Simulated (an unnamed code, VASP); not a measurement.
# Cross-check of Ga80O119 (V_O) between VASP and the unnamed code, part 2 of 2

Aim: how closely do two programs agree when they are given the same cell, functional and k mesh? Of the first pair: The structure shown is the start of the unnamed-code relaxation below; VASP solves that cell, so the two are compared at the walk's first step.

VASP 6.6.1 and the unnamed code.

So far. Step 3 (VASP: single point, PBEsol, start cell, pair 1): The run ends at a pressure of 0.65 GPa, with forces up to 2.3 eV/Å.

## Step 5: unnamed code: relaxation, PBEsol

This run makes the geometry at which the two programs are then compared.

The structure compared here is the end of the unnamed-code relaxation.

This is the run of step 2 again, met here at its other cell.

## Step 6: VASP: single point, PBEsol, relaxed atoms in a fixed cell, pair 2

The same cell, functional and mesh now go to VASP, with its own data sets.

File INCAR:

```
SYSTEM = Ga80O119
PREC = Accurate
ENCUT = 520
EDIFF = 1E-06
NELM = 120
ISMEAR = 0
SIGMA = 0.01
LREAL = Auto
ALGO = Normal
GGA = PS
NBANDS = 1017
LORBIT = 11
LWAVE = .FALSE.
LCHARG = .FALSE.
ISIF = 2
LASPH = .TRUE.
GGA_COMPAT = .FALSE.
EFERMI = MIDGAP
```

File POSCAR:

```
Ga80O119
1.0
    0.0000000000     15.2364910000      0.0000000000
   -2.7604537600      0.0000000000     11.2879152200
   12.2779582000     -3.0472982000      0.0078688600
Ga O
80 119
Direct
    0.0691000000      0.3428000000      0.3428500000
    0.1319300000      0.1573900000      0.1592800000
[... 14 atom lines left out ...]
    0.2697500000      0.3421500000      0.3438800000
    0.3305300000      0.1557300000      0.1560700000
    0.3822800000      0.1028000000      0.4098300000
[... 2 atom lines left out ...]
    0.3322900000      0.1582700000      0.6581300000
[... 1 atom line left out ...]
    0.2232300000      0.3967300000      0.5887500000
[... 2 atom lines left out ...]
    0.3825100000      0.6037200000      0.4108200000
[... 2 atom lines left out ...]
    0.3327800000      0.6553100000      0.6586900000
[... 2 atom lines left out ...]
    0.4656700000      0.3398000000      0.3281500000
    0.5318900000      0.1557100000      0.1563500000
    0.5818700000      0.1027800000      0.4098800000
[... 1 atom line left out ...]
    0.4681000000      0.3434000000      0.8388700000
    0.5322600000      0.1587300000      0.6600100000
[... 1 atom line left out ...]
    0.4334100000      0.3964000000      0.5840200000
[... 2 atom lines left out ...]
    0.5820300000      0.6037400000      0.4110500000
[... 2 atom lines left out ...]
    0.5323000000      0.6580900000      0.6607900000
[... 2 atom lines left out ...]
    0.6679300000      0.3423600000      0.3439400000
[... 3 atom lines left out ...]
    0.6683600000      0.3431700000      0.8403300000
    0.7311700000      0.1584300000      0.6585700000
[... 1 atom line left out ...]
    0.6007500000      0.3962500000      0.5845800000
[... 5 atom lines left out ...]
    0.7309600000      0.6553600000      0.6590300000
[... 9 atom lines left out ...]
    0.8124600000      0.3965300000      0.5892700000
[... 33 atom lines left out ...]
    0.2991600000      0.1276700000      0.4952900000
    0.3678900000      0.2193000000      0.3262300000
[... 2 atom lines left out ...]
    0.3704200000      0.4448500000      0.3395900000
    0.3091500000      0.3716000000      0.5053700000
[... 6 atom lines left out ...]
    0.2994800000      0.6283800000      0.4961100000
[... 11 atom lines left out ...]
    0.4993600000      0.1373700000      0.4964100000
    0.5625400000      0.2193900000      0.3263400000
    0.4334200000      0.2811800000      0.1675500000
    0.4326500000      0.0549500000      0.1639200000
    0.5654800000      0.4449200000      0.3396300000
[... 1 atom line left out ...]
    0.5659100000      0.2188300000      0.8274100000
    0.4352800000      0.2813900000      0.6728000000
    0.4332500000      0.0548700000      0.6638500000
    0.5674400000      0.4460200000      0.8350000000
[... 1 atom line left out ...]
    0.4994700000      0.6267100000      0.4971900000
[... 6 atom lines left out ...]
    0.5657800000      0.7195900000      0.8283400000
[... 1 atom line left out ...]
    0.4338300000      0.5542300000      0.6637500000
[... 2 atom lines left out ...]
    0.6990900000      0.1276500000      0.4954200000
[... 1 atom line left out ...]
    0.6337300000      0.2820300000      0.1746100000
[... 2 atom lines left out ...]
    0.6932200000      0.3715700000      0.5054900000
[... 2 atom lines left out ...]
    0.6343500000      0.2812900000      0.6731700000
    0.6324900000      0.0547200000      0.6638400000
[... 2 atom lines left out ...]
    0.6991500000      0.6284300000      0.4962900000
[... 8 atom lines left out ...]
    0.6318300000      0.5542600000      0.6637000000
[... 24 atom lines left out ...]
    0.9670000000      0.9450000000      0.8354100000
```

File KPOINTS:

```
Automatic mesh
0
Gamma
1 1 1
0 0 0
```

Potentials, in the order of the species: Ga_d and O (PBE family, release 64).

The run is started by

```bash
export OMP_NUM_THREADS=3
mpirun -np 1 vasp_gam
```

Log:

```text
[banner, memory and clock lines left out]
running    1 mpi-ranks, on    1 nodes
[...]
Offloading initialized ...    1 GPUs detected
[...]
[... a notice as in an earlier step ...]

 LDA part: xc-table for (Slater+PW92), standard interpolation
 POSCAR, INCAR and KPOINTS ok, starting setup
[...]
entering main loop
       N       E                     dE             d eps       ncg     rms          rms(c)
DAV:   1     0.534158280484E+05    0.53416E+05   -0.63769E+05  2210   0.351E+03
DAV:   2     0.129711058911E+05   -0.40445E+05   -0.38823E+05  2034   0.998E+02
DAV:   3     0.766437329519E+03   -0.12205E+05   -0.11391E+05  2674   0.384E+02
DAV:   4    -0.127803895485E+04   -0.20445E+04   -0.20003E+04  2572   0.163E+02
[...]
DAV:  18    -0.126817476117E+04    0.11321E-05   -0.11149E-04  2756   0.302E-02    0.161E-02
DAV:  19    -0.126817475815E+04    0.30200E-05   -0.23077E-05  3012   0.201E-02    0.641E-03
DAV:  20    -0.126817475716E+04    0.98713E-06   -0.76545E-06  1852   0.116E-02
   1 F= -.12681748E+04 E0= -.12681748E+04  d E =0.000000E+00
```

Parts of OUTCAR (step 6):

```text
  FREE ENERGIE OF THE ION-ELECTRON SYSTEM (eV)
  ---------------------------------------------------
  free  energy   TOTEN  =     -1268.1747571601 eV

  energy  without entropy=    -1268.1747571601  energy(sigma->0) =    -1268.17475716
```

The run ends at a pressure of 0.04 GPa, with forces up to 0.037 eV/Å.

## Step 7: Differences

Compared:

```csv
quantity,unnamed code,VASP,difference
gap on the k mesh (eV),1.831,1.836,-0.005
```

A gap on the mesh is an upper bound, since the band edges may lie between its points.

## Step 8: Summary of results

```
r.m.s. force difference (single point, PBEsol, start cell, pair 1)                            : 2.2 % of the r.m.s. force
difference in gap on the k mesh (single point, PBEsol, relaxed atoms in a fixed cell, pair 2) : -0.0053 eV
```

**Reading.** The r.m.s. force difference is 2.2 % of the r.m.s. force (single point, PBEsol, start cell, pair 1), within the 3 % picked in this series as the mark of a large difference. Such differences can come from data sets, numerical settings and the points named under the comparisons, not from the functional's error against experiment.

[Lines on the potential files, build, host, timing and source positions are cut from VASP's logs without a mark.]

[Logs are printed without paths, hosts, clocks, repeated set-up lines and the standing remarks that a program may print on its own settings, such as how far it seeks lower states.]

[Hosts, paths, dates, database ids (printed as entryN), source tags and the programs' standing remarks are cut or masked in the printed files.]

[VASP runs that did not converge can be left out without a line of their own.]
